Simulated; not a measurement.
Theory: DFT PBE, scalar-relativistic, plane waves, PAW. Settings: cutoff 420 eV, Γ-centred meshes spaced at most about 0.3 Å⁻¹ (2π included), Gaussian smearing. Spin is collinear.

Each guess is relaxed in cell and atoms at zero pressure, on a coarse mesh first where it starts far from rest and then on a converged one. The steps can't lower the symmetry of the start, but it can rise. Energies are static (0 K, no zero-point motion).

Two unrelaxed guesses for MnF2:

Guess 1. (collinear spin from parallel moments)

```
CELL_PARAMETERS angstrom
0.00000 2.62446 2.62446
2.62446 0.00000 2.62446
2.62446 2.62446 0.00000
ATOMIC_POSITIONS crystal
Mn 0.00000 0.00000 0.00000
F 0.25000 0.25000 0.25000
F 0.75000 0.75000 0.75000
```

Guess 2. (collinear spin from parallel moments)

```
CELL_PARAMETERS angstrom
3.22860 0.00000 0.00000
-1.61430 2.79605 0.00000
0.00000 0.00000 3.44503
ATOMIC_POSITIONS crystal
Mn 0.00000 0.00000 0.00000
F 0.33333 0.66667 0.50000
F 0.66667 0.33333 0.50000
```

Task: Which guess leads to the lower structure, and by how much?

Result: Guess 1 ends lower, by 0.95 eV/atom. Guess 1: Fm-3m at 12.1 Å³/atom → Fm-3m (fluorite type) at 12.0 Å³/atom; Guess 2: P6/mmm at 10.4 Å³/atom → P6/mmm at 11.3 Å³/atom. Counting F atoms around Mn (those within 1.25 times the shortest such distance or 1.15 times the sum of covalent radii; the shortest distance is added where it is long for a bond), the end of guess 1 has Mn 8 and the end of guess 2 has Mn 12 from 2.6 Å. End of guess 1. Conventional cell: a = 5.236 Å. Around Mn lie 8 F at 2.27 Å; F is surrounded by 4 Mn at 2.27 Å and 6 F at 2.62 Å. End of guess 2. Conventional cell: a = 3.775 Å, c = 2.746 Å. Mn is surrounded by 12 F at 2.58 Å and 2 Mn at 2.75 Å; F is surrounded by 3 F at 2.18 Å, 6 Mn at 2.58 Å and 2 F at 2.75 Å.

Ends held by symmetry can be saddle points. Neither end is the lowest form computed: that has the rutile type, space group P4_2/mnm (No. 136), is reached from a Materials Project cell and lies 78 meV/atom below the better end. No Hubbard U is applied to the 3d shell of Mn. The magnetic state reached may not be the lowest. Some candidate types were left out of the draw beforehand, so a known form may be missing.
